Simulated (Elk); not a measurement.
**PrO: near-edge spectrum at the O K edge**

```
CELL_PARAMETERS angstrom
0.00000 2.53937 2.53937
2.53937 0.00000 2.53937
2.53937 2.53937 0.00000
ATOMIC_POSITIONS crystal
Pr 0.00000 0.00000 0.00000
O 0.50000 0.50000 0.50000
```

Atom numbers follow the list: Pr1, O2.

Structure from Materials Project entry mp-11344 (possibly hypothetical), not relaxed further.

Semilocal functionals without a Hubbard term describe localised f shells poorly; where the shell is localised, the real material differs.

Runs of this kind can end on a higher state of the open shell or of the magnetic order, so this needn't be the ground state of the method.

Spin–orbit coupling is left out, though it moves levels of the heavy atoms by tenths of an eV or more.

Theory: Elk 11.2.3 with local patches, DFT, PBE, all-electron APW+lo, Dirac cores, scalar-relativistic bands.

Settings: a Γ-centred 11×11×11 k mesh, Fermi–Dirac smearing of 0.272 eV, R·Kmax = 8 on the mean sphere radius, lmax = 10, spin-polarised from start moments Pr1 up, ending with a cell moment of 2.21 μB; no run of a second program bears this one out, and levels, gaps and moments can depend on Elk's basis and start.

The O 1s shell is put among the bands by a local orbital, and Im ε is summed over dipole transitions between independent particles: no core hole and no many-body shifts, Lorentzian width 0.27 eV, then smoothed by a Gaussian of σ = 0.45 eV. The mean is that of the xx, yy and zz components. Energies count from the threshold (the core level to the lowest empty state), 507 eV on the Kohn–Sham scale; measured edges lie higher. Heights depend on the basis, and the smearing of the occupations adds weight just under the threshold. Peak positions grow less certain, by 1 to 2 eV, past some 12 eV over an onset, and fine ripples come from the finite k mesh.

Q: Where do the distinct peaks (prominence of 5 units or more within the range shown) of the orientation-averaged spectrum lie (height, with the largest as 100)?

A: 2.5 eV (92), 7.2 eV (100), 10.7 eV (39).

Q: Tabulate the spectrum, scaled to 100 at the maximum of the mean.

A: 
```
E − threshold (eV)  mean
              -1.4     4
              -0.6    10
               0.2    27
               1.0    51
               1.8    83
               2.6    91
               3.4    82
               4.2    74
               5.0    72
               5.8    68
               6.6    84
               7.4   100
               8.2    66
               9.0    35
               9.8    33
              10.5    38
              11.3    36
              12.1    28
              12.9    23
              13.7    25
              14.5    27
              15.3    20
              16.1    14
              16.9    15
              17.7    23
```

Timing: the Elk run behind this (2 atoms in its input) took 9.9 min on one thread (processor not recorded).
